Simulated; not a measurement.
Below is the output of a Python script on the Python package of the program (0.2.0) that makes a projected density of states of CaHg₂, space group P-3m1. Write a script that gives it. Use: PBEsol, PAW, cutoff 320 eV, 3×3×4 k-points, Methfessel-Paxton smearing of 0.2 eV, D3BJ dispersion.

Input file `cahg2.extxyz`:
```text
3
Lattice="5.40580572 0.0 0.0 -2.70290286 4.68156508 0.0 0.0 0.0 3.589869" Properties=species:S:1:pos:R:3 pbc="T T T"
Ca    0.00000000    0.00000000    0.00000000
Hg    2.70290289    1.56052168    3.39900285
Hg   -0.00000003    3.12104340    0.19086615
```

Output of `python pdos_cahg2.py`:
```text
DeckWarning: basis.ecutwfc = 320 eV is below the records' recommended 420 eV, and the density's cutoff is lower with it unless basis.ecutrho_ratio is high enough to keep the records' density cutoff: compare with a run at a higher cutoff
  iteration   1  Harris-Foulkes -29131.13466 eV  residual 1.97e-02
  iteration   2  Harris-Foulkes -29131.13073 eV  residual 5.38e-03
  iteration   3  Harris-Foulkes -29131.12943 eV  residual 5.01e-04
  iteration   4  Harris-Foulkes -29131.12934 eV  residual 4.34e-05
  iteration   5  Harris-Foulkes -29131.12933 eV  residual 1.64e-06
  iteration   6  Harris-Foulkes -29131.12933 eV  residual 5.26e-08
E-EF      Ca 3S    Ca 4S    Ca 3P    Hg 5S    Hg 6S    Hg 5P    Hg 5D
 -8.0     0.001    0.019    0.000    0.000    0.041    0.000    0.376
 -7.5     0.002    0.087    0.018    0.002    0.750    0.002   14.485
 -7.0     0.001    0.082    0.006    0.001    0.381    0.001   15.427
 -6.5     0.001    0.096    0.003    0.001    0.239    0.001    9.256
 -6.0     0.000    0.013    0.000    0.000    0.039    0.000    0.026
 -5.5     0.001    0.174    0.004    0.001    0.700    0.002    0.192
 -5.0     0.000    0.001    0.003    0.000    0.368    0.000    0.061
 -4.5     0.000    0.011    0.009    0.000    1.377    0.002    0.149
 -4.0     0.000    0.137    0.003    0.001    1.146    0.002    0.128
 -3.5     0.000    0.094    0.002    0.001    1.087    0.002    0.048
 -3.0     0.000    0.001    0.001    0.000    0.190    0.000    0.016
 -2.5     0.001    0.349    0.000    0.000    0.190    0.003    0.011
 -2.0     0.000    0.005    0.000    0.000    0.078    0.000    0.002
 -1.5     0.000    0.444    0.002    0.000    0.094    0.003    0.012
 -1.0     0.000    0.007    0.000    0.001    0.263    0.000    0.003
 -0.5     0.001    0.269    0.000    0.001    0.025    0.001    0.007
  0.0     0.000    0.074    0.000    0.001    0.031    0.000    0.008
  0.5     0.001    1.012    0.005    0.011    0.423    0.002    0.026
  1.0     0.000    0.026    0.000    0.000    0.032    0.000    0.006
  1.5     0.000    0.058    0.000    0.000    0.024    0.000    0.010
  2.0     0.000    0.003    0.000    0.000    0.006    0.000    0.007
  2.5     0.003    0.292    0.000    0.002    0.112    0.000    0.033
  3.0     0.000    0.012    0.000    0.000    0.002    0.000    0.005
  3.5     0.000    0.007    0.000    0.000    0.095    0.000    0.014
  4.0     0.000    0.003    0.000    0.000    0.009    0.000    0.001
  4.5     0.000    0.006    0.000    0.000    0.055    0.000    0.003
  5.0     0.000    0.044    0.000    0.000    0.005    0.000    0.000
  5.5     0.000    0.135    0.000    0.003    0.113    0.000    0.002
  6.0     0.000    0.047    0.000    0.000    0.020    0.000    0.002
```
(Warnings from the package without file and line.)

One script that gives this output:

Script `pdos_cahg2.py`:
```python
# -*- coding: utf-8 -*-
"""Projected density of states of CaHg2."""

from dataclasses import dataclass

import dft as az
import numpy as np


@dataclass(frozen=True)
class Options:
    ecut: int = 320
    smearing: str = "methfessel_paxton"
    sigma: float = 0.2
    kgrid: tuple[int, ...] = (3, 3, 4)
    functional: str = "pbesol"
    dispersion: str = "D3(BJ)"
    tolerance: float = 1e-06
    extra_bands: int = 12


settings = Options()

system = az.Crystal.from_extxyz("cahg2.extxyz")

model = (
    system.calculation()
    .basis(settings.ecut)
    .occupations(settings.smearing, width=settings.sigma)
    .mixing("broyden", preconditioner="local_kerker")
    .kpoints(*settings.kgrid, center="gamma")  # sampling of the Brillouin zone
    .functional(settings.functional, dispersion=settings.dispersion)
    .scf(tolerance=settings.tolerance)
    .scf(extra_bands=settings.extra_bands)
    .density_of_states(projected=True, method="smearing", broadening_width=0.15, energy_step=0.1)  # states per eV and cell
)
def show(event):
    row = event["data"]
    if event["event"] == "scf_iter" and row.get("harris_foulkes_ev") is not None:
        print(f"  iteration {row['iter']:3d}  Harris-Foulkes {row['harris_foulkes_ev']:.5f} eV  residual {row['dr2_ev']:.2e}")


out = model.session().plan().execute(on_event=show)
rep = out.report

dos = out.density_of_states()
energy = np.asarray(dos.energies_ev) - dos.fermi_ev
curves = {}
for site in out.projected_density_of_states().sites:
    for shell in site.shells:
        weight = sum(np.sum(curve.g_bin_mean_per_ev, axis=0) for curve in shell.curves)
        name = f"{site.species} {shell.label}"
        curves[name] = curves.get(name, 0) + weight

print("E-EF   " + " ".join(f"{name:>8s}" for name in curves))
for e in np.arange(-8, 6 + 0.1, 0.5):
    print(f"{e:5.1f}  " + " ".join(f"{np.interp(e, energy, g):8.3f}" for g in curves.values()))
```

What to keep in mind:
- These settings explore the input space; cutoff and mesh may be short of convergence.
- The cutoff lies under the one recommended for these potentials.
- Dispersion corrections can be off by several per cent in the lattices of metals, and by several GPa in the pressure at a fixed cell.
- For a metal this k-point mesh is coarse: on a finer one energies can move by several to tens of meV an atom and pressures by half a GPa or more, differences at one mesh by less.
- The empty d shell of the heavier alkali and alkaline-earth atoms, which makes much of a conduction band, may have no channel.
- Spin-orbit coupling, which matters for elements this heavy, is left out.
- The structure comes from a database of computed cells and needn't be a stable or known phase.
- Curves are summed over the cell's atoms. Only shells that the potentials hold have channels, so projections don't add up to the total, least of all where a shell is missing (p of most metals); heights and places of peaks move with the mesh.
- The computed bands are complete only to about 7.4 eV above the Fermi level; beyond that the density of states is undercounted.
- The whole script took 1.5 s on 1 thread of Intel(R) Xeon(R) Platinum 8488C (Sapphire Rapids) (shared host), peak memory 0.38 GiB.

(A comment or docstring line of the script was reworded after the run, the code is as it ran; lines on the test bed's own set-up are left out of the output.)
